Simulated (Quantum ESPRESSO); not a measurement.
## Ga: equation of state with LDA

The system is Ga.

```
Ga
1.0
     1.38300   -4.02650    0.00000
     1.38300    4.02650    0.00000
    -0.11745    0.00000    3.32993
Ga
2
Direct
  0.13100 0.86900 0.75000
  0.86900 0.13100 0.25000
```

This isn't the form of Ga at room conditions, which is orthorhombic.

| Quantity | Value |
| --- | --- |
| Program | Quantum ESPRESSO 7.5 |
| Task | equation of state |
| Functional | LDA |
| Potentials or basis | GBRV 1.5 LDA |
| Cutoff | 762 eV |
| Density cutoff | 6095 eV |
| k mesh | 10 × 10 × 8 |
| Occupations | fermi-dirac, width 0.05 eV |
| Spin | no spin polarisation |

* Equilibrium volume: 17.34 Å³/atom (rough: see the caveat)
* Bulk modulus at fixed shape and positions: 70 GPa (rough)

Energy against volume, from the lowest point:
| volume (Å³/atom) | energy (meV/atom) |
| --- | --- |
| 17.431 | 0.00 |
| 17.801 | 2.45 |
| 18.172 | 7.75 |
| 18.543 | 15.55 |
| 18.914 | 25.47 |
| 19.285 | 37.22 |
| 19.656 | 50.52 |

All runs of the series together: 4.4 min on 2 threads of AMD EPYC 9R45 96-Core Processor (Zen 5), on a shared host.

Caveat: the minimum lies near or beyond the end of the volumes run; the cell was scaled at fixed shape and fractional positions, which overstates the stiffness of a crystal with free parameters, most of all of layers and chains.
